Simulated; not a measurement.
This script for a relaxation of cell and ions of TiH, space group P6_3/mmc with the program's Python interface holds a mistake.

`run_vcrelax.py`
```python
"""Cell relaxation of TiH."""

import dft as az
from ase import Atoms
from ase.data import atomic_numbers
from ase.neighborlist import neighbor_list
import numpy as np
import spglib

def edges_and_angles(cell):
    cell = np.asarray(cell)
    a, b, c = np.linalg.norm(cell, axis=1)
    cosines = cell[1] @ cell[2] / (b * c), cell[0] @ cell[2] / (a * c), cell[0] @ cell[1] / (a * b)
    return (a, b, c, *np.degrees(np.arccos(cosines)))


def main() -> None:
    structure = (
        az.Lattice.from_parameters(2.877582, 2.877582, 5.263294, alpha=90, beta=90, gamma=120)
        .space_group(194)
        .atom("Ti", (0.0, 0.0, 0.0))
        .atom("H", (2 / 3, 1 / 3, 0.75))
    )

    # edges free, angles fixed
    model = (
        structure
        .functional("PBEsol")
        .pseudopotentials("paw")
        .basis(31 * az.Ry)
        .kpoints(8, 8, 4)
        .occupations("fermi_dirac")
        .relax(max_steps=30, fix_cell=["angles"])
    )
    steps = []


    def collect(event):
        if event["event"] == "relax_step":
            steps.append(event["data"])


    result = model.session().plan().execute(on_event=collect)
    summary = result.report
    print("step   energy (eV)     max comp. (eV/A)   P (GPa)  SCF")
    for s in steps:
        print(f"{s['step']:4d} {s['lagrangian_ev']:15.5f} {s['allowed_force_max_ev_ang']:12.4f} {s['pressure_gpa']:10.3f} {s['n_scf']:5d}")

    first, last = steps[0], steps[-1]
    symbols = [site.symbol for site in result.lattice.sites]
    print(f"energy gained {first['lagrangian_ev'] - last['lagrangian_ev']:.4f} eV in {len(steps) - 1} steps")
    for label, vectors in (("before", first["cell_ang"]), ("after", result.lattice.cell_ang)):
        print(label, "a b c (A) {:.4f} {:.4f} {:.4f}  angles {:.2f} {:.2f} {:.2f}".format(*edges_and_angles(vectors)), f" V = {abs(np.linalg.det(vectors)):.3f} A^3")
    print("final stress xx yy zz (GPa, compression positive):", np.round(np.diag(summary["stress_gpa"]), 3) + 0.0)

    final = Atoms(symbols, positions=last["positions_ang"], cell=result.lattice.cell_ang, pbc=True)
    i, j, d = neighbor_list("ijd", final, 4.5)
    print("neighbours within 1.2 times the shortest distance of each atom (A)")
    for atom in range(len(final)):
        near = [m for m in np.argsort(d) if i[m] == atom]
        shell = [m for m in near if d[m] < 1.2 * d[near[0]]]
        print(f"{symbols[atom]}{atom} ({len(shell)}):", ", ".join(f"{symbols[j[m]]} {d[m]:.3f}" for m in shell))

    change = np.array(last["positions_ang"]) @ np.linalg.inv(last["cell_ang"]) - np.array(first["positions_ang"]) @ np.linalg.inv(first["cell_ang"])
    moved = np.linalg.norm(change @ np.array(last["cell_ang"]), axis=1)
    print("displacement within the cell, strain taken out (A):", " ".join(f"{s}:{d:.3f}" for s, d in zip(symbols, moved)))

    fractions = [site.position_frac for site in result.lattice.sites]
    numbers = [atomic_numbers[s] for s in symbols]
    for tolerance in (1e-3, 1e-2, 1e-1):
        print(f"space group at {tolerance} A:", spglib.get_spacegroup((result.lattice.cell_ang, fractions, numbers), symprec=tolerance))

    n_atoms = len(summary["lattice"]["sites"])
    print("F =", round(summary["free_energy_ev"], 4), "eV for", n_atoms, "atoms")
    print("E(sigma -> 0) =", round(summary["energy_sigma0_ev"], 4), "eV, TS =", round(summary["entropy_ts_ev"], 5), "eV")
    print("closed by", summary["closed_by"], "after", summary["n_iterations"], "iterations")

    used = summary["setup"]
    print("cutoffs (eV):", used["ecut_ev"], used["ecutrho_ev"], " FFT grid:", used["fft_dense"])
    print("cell volume {:.3f} A^3, {} symmetry operations".format(used["cell_volume_ang3"], used["n_sym_ops"]))


if __name__ == "__main__":
    main()
```

```console
$ python run_vcrelax.py
Traceback (most recent call last):
  File "run_vcrelax.py", line 84, in <module>
    main()
    ~~~~^^
  File "run_vcrelax.py", line 28, in main
    .functional("PBEsol")
     ^^^^^^^^^^
AttributeError: 'Crystal' object has no attribute 'functional'
```

What is wrong, and how is it mended?

The fault: settings are called on the crystal, without .calculation(). Mended:

```diff
--- before
+++ after
@@ -26,3 +26,3 @@
     model = (
-        structure
+        structure.calculation()
         .functional("PBEsol")
```

After the fix:

Running `python run_vcrelax.py` prints:
```text
DeckWarning: crystal.symmetry: narrowed to the stabiliser of the fixed cell quantities (relax.cell.fix) — unitary ops 24 → 8. The narrowing is safe, since a smaller group never makes results wrong: the run goes on under it, on as many k-points as the starting [...]
step   energy (eV)     max comp. (eV/A)   P (GPa)  SCF
   1     -4979.98045       0.0000     -5.404     6
   2     -4979.99874       0.0000      3.576     6
   3     -4980.01107       0.0000     -0.240     6
   4     -4980.01133       0.0000     -0.076     6
   5     -4980.01138       0.0000     -0.001     6
   6     -4980.01039       0.0000     -0.007     8
energy gained 0.0299 eV in 5 steps
before a b c (A) 2.8776 2.8776 5.2633  angles 90.00 90.00 120.00  V = 37.744 A^3
after a b c (A) 2.8429 2.8429 5.1571  angles 90.00 90.00 120.00  V = 36.097 A^3
final stress xx yy zz (GPa, compression positive): [-0.006 -0.006 -0.01 ]
neighbours within 1.2 times the shortest distance of each atom (A)
Ti0 (6): H 2.087, H 2.087, H 2.087, H 2.087, H 2.087, H 2.087
Ti1 (6): H 2.087, H 2.087, H 2.087, H 2.087, H 2.087, H 2.087
H2 (6): Ti 2.087, Ti 2.087, Ti 2.087, Ti 2.087, Ti 2.087, Ti 2.087
H3 (6): Ti 2.087, Ti 2.087, Ti 2.087, Ti 2.087, Ti 2.087, Ti 2.087
displacement within the cell, strain taken out (A): Ti:0.000 Ti:0.000 H:0.000 H:0.000
space group at 0.001 A: P6_3/mmc (194)
space group at 0.01 A: P6_3/mmc (194)
space group at 0.1 A: P6_3/mmc (194)
F = -4980.0104 eV for 4 atoms
E(sigma -> 0) = -4979.9718 eV, TS = 0.0772 eV
closed by deck_thresholds after 8 iterations
cutoffs (eV): 421.77648681281397 1687.1059472512559  FFT grid: [20, 20, 36]
cell volume 36.097 A^3, 8 symmetry operations
```
(Warnings from the package without file and line, shortened.)

What to keep in mind:
- Absolute energies stand on the zero of these potentials, so only differences at equal settings mean something. A total without «per atom» is that of the cell as typed.
- Forces vanish by symmetry, so the ions can't move, and the end may be a saddle.
- For a metal this k-point mesh is coarse: on a finer one energies can move by several to tens of meV an atom and pressures by half a GPa or more, differences at one mesh by less.
- Energies along a relaxation are free energies. Rows at an unchanged volume are solved on a plane-wave basis chosen afresh for that cell, so the energy jumps there and such rows are no steps of the walk.
- This cell is a computed structure, which may not be the phase found in nature.
- Finished in 14 s on 1 thread of Arm Neoverse V1 (shared host), peak memory 0.44 GiB.
